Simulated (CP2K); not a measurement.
# Sn: equation of state with r2SCAN

Crystal: Sn.

```
CELL_PARAMETERS angstrom
3.28163 0.00000 0.00000
-1.09388 3.09395 0.00000
-1.09388 -1.54698 2.67944
ATOMIC_POSITIONS crystal
Sn 0.00000 0.00000 0.00000
```

This isn't the form of Sn at room conditions, which is tetragonal (white tin).

- Program: CP2K 2026.2
- Task: equation of state
- Functional: r2SCAN
- Potentials or basis: POTENTIAL_UZH Sn GTH-SCAN-q4; TZVP-MOLOPT-SCAN-GTH basis
- Density cutoff: 9184 eV
- k mesh: 10 × 10 × 10
- Occupations: fermi-dirac, width 0.05 eV
- Spin: no spin polarisation

- Equilibrium volume: 24.69 Å³/atom (rough: see the caveat)
- Bulk modulus: 57 GPa (rough)

Energy against volume, from the lowest point:
```
volume (Å³/atom)  energy (meV/atom)
          25.573               0.00
          26.117               7.75
          26.661              18.29
          27.205              31.35
          27.749              46.52
          28.293              63.51
          28.837              81.97
```

All runs of the series together: 2.9 min on 1 thread of Intel(R) Xeon(R) Platinum 8375C CPU @ 2.90GHz (Ice Lake), on a shared host.

Caveat: the minimum lies near or beyond the end of the volumes run; the basis of atomic orbitals isn't converged, which shifts pressures, moduli and gaps.
